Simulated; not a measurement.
## A log of run times: single point runs on GB300 cards

All times were clocked for whole runs of the program, start-up included, one run at a time with no other job on the machine: a node with four NVIDIA GB300 Max-Q cards and 144 Grace (Neoverse V2) cores. Times and memory are rounded to two significant figures, and ratios are formed from the unrounded values. A row is a single run, so small differences between rows aren't established. System services beside the runs took up to 6 cores (rounded up). Runs with a thread on every core shared the cores with them. Precision is the program's default, which can work at lower precision in parts of a run. Card memory is the largest of readings taken every 0.4 s, so short peaks can be missed, and it isn't given for runs under about 3 s. It shows what a run took, which needn't be the least that it can run in: the program holds more work at once where threads and free memory allow.

| system | level | atoms | k mesh | symmetry operations used (translations within a supercell counted) | k points | plane waves at Γ | dense FFT grid | bands at the start | spin | occupations | typed settings | flags | threads | cards used | cutoff (eV) | first density | SCF iterations | wall time | SCF clock | outside it | CPU time | host memory (GiB) | fullest card (GiB) | the cards share | remarks |
| --- | --- | --- | --- | --- | --- | --- | --- | --- | --- | --- | --- | --- | --- | --- | --- | --- | --- | --- | --- | --- | --- | --- | --- | --- | --- |
| Ni3Pb2S2 (R-3m), displaced | LDA | 7 | 6×6×6 | 1 | 112 | 6369 | 54×54×54 | 54 | none | gaussian 0.1 eV | ecutwfc: 800 | --backend cuda --devices 1 | 72 | 1 | 800 | trained network | 8 | 2.3 s | 1.3 s | 1.1 s | 13 s | 1.9 |  |  |  |
| Te4Pt3 (R-3m), displaced | PBE with spin-orbit coupling | 7 | 5×5×5 | 1 | 63 | 3359 | 27×27×90 | 142 | spin-orbit | methfessel paxton 0.2 eV |  | --backend cuda --devices 1 | 72 | 1 | 420 | atoms | 12 | 4.3 s | 2.8 s | 1.5 s | 110 s | 2.5 | 36 |  |  |
| a 2×2×1 supercell of WO3 (Pm-3m) | HSE06 | 16 | 2×2×4 | 64 | 9 | 4837 | 54×54×27 | 80 | none | fermi dirac 0.1 eV | forces; ecutwfc: 450 | --backend cuda --devices 1 | 72 | 1 | 450 | trained network | 15 | 6.2 s | 3.8 s | 2.4 s | 45 s | 2.6 | 17 |  | band table 0.61 s; exchange on 40×40×24 points |
| ZrRh (Pnma), displaced | LDA | 8 | 13×18×15 | 1 | 1756 | 1715 | 36×27×30 | 70 | none | gaussian 0.1 eV | forces; stress; ecutwfc: 300 | --threads 144 --backend cuda --devices 4 | 4×36 | 4 | 300 (below the recommended 420) | trained network | 6 | 9.5 s | 4.1 s | 5.4 s | 3.5 min | 6.9 | 23 | k points |  |
| a 2×2×2 supercell of Nb3Ir (Pm-3n) | PBE, all-electron LAPW | 64 | 3×3×3 | 384 | 4 | 13805 | 60×60×60 | 1287 | none | gaussian 0.05 eV | forces; stress | --backend cuda --devices 2 | 2×72 | 2 | 311 | atoms | 11 | 34 s | 32 s | 2.2 s | 5.6 min | 11 | 35 | k points |  |
| a 4×3×4 supercell of YFe2Si2 (I4/mmm), with one vacancy | PBE | 239 | 3×3×3 | 1 | 14 | 69159 | 108×100×120 | 1455 | none | methfessel paxton 0.2 eV | accuracy: low | --backend cuda --devices 1 | 72 | 1 | 420 | trained network | 8 | 38 s | 36 s | 1.5 s | 4.6 min | 4.6 | 220 |  | card 218 of 278 GiB; slots 14→9 |

The SCF clock is the program's own. It runs from the start of the first SCF loop to the final result and holds forces, stress, later SCFs and response steps. Outside it lie start-up, exit and the set-up ahead of the first loop, which depends on the cell and the method.

SCF iterations are those that the program logged, summed over all steps and exchange cycles of a run; an SCF made in search of a lower state can go uncounted. A hybrid's count includes the PBE SCF that it starts from. LAPW's cutoff and plane waves are those at the start; the program can enlarge the basis.

«slots a→b»: to fit the memory the program cut the eigensolver solves (one k point and spin each) that it holds at once from a to b, which trades time for memory. «exchange on a×b×c points»: exact exchange forms its pair densities on this grid and not on the dense one, without the augmentation charges, which are treated apart. «band table a s»: behind the SCF the program solved its bands further for a band table, asked for or not, which took a s of the SCF clock (told where that is 5 % of it or more). «card a of b GiB» or «host a of b GiB»: the run took three quarters or more of a card's memory (or the program reckoned to fill 85 % of what was free), or 60 % or more of the host memory that it had. The program fits its work to the free memory, so such a run may be limited by memory even where its log doesn't say so. Rows whose remarks tell of memory aren't like for like with rows without. Threads written as a×b are a pools of b host workers, as the log lists them; the log's own count of threads can differ.

Rows not marked all-electron or norm-conserving read the program's default PAW files, made with PBE.

The rows are different systems and settings, so they are no series in one variable.

Displaced: atoms moved at random by about 0.04 Å along each cell vector.

How long does this run take? system: a 2×2×2 supercell of YbNi2P2 (I4/mmm); level: PBEsol, all-electron LAPW; atoms: 40; k mesh: 4×4×5; symmetry operations used (translations within a supercell counted): 32; k points: 27; plane waves at Γ: 8709; dense FFT grid: 50×50×72; bands at the start: 490; spin: none; occupations: fermi dirac 0.1 eV; typed settings: eigenvalues; flags: --threads 144 --backend cuda --devices 4; threads: 4×36; cards used: 4; cutoff (eV): 364; first density: atoms.

41 s, in 26 SCF iterations, with 17 min of CPU time and 19 GiB of host memory, and 45 GiB on the fullest card. Of the wall time 36 s is on the SCF clock and 4.6 s outside. The cards share k points, with 4 pools of 36 host workers by the log's list (its own count of threads can differ). Remarks: band table 3.0 s; mesh cuts symmetry 128→32. «mesh cuts symmetry a→b»: the program warns that the k mesh doesn't keep all a symmetry operations of the cell (for a supercell the count includes its translations). It used the b that carry the mesh onto itself, so fewer k points are equivalent than under the full symmetry.
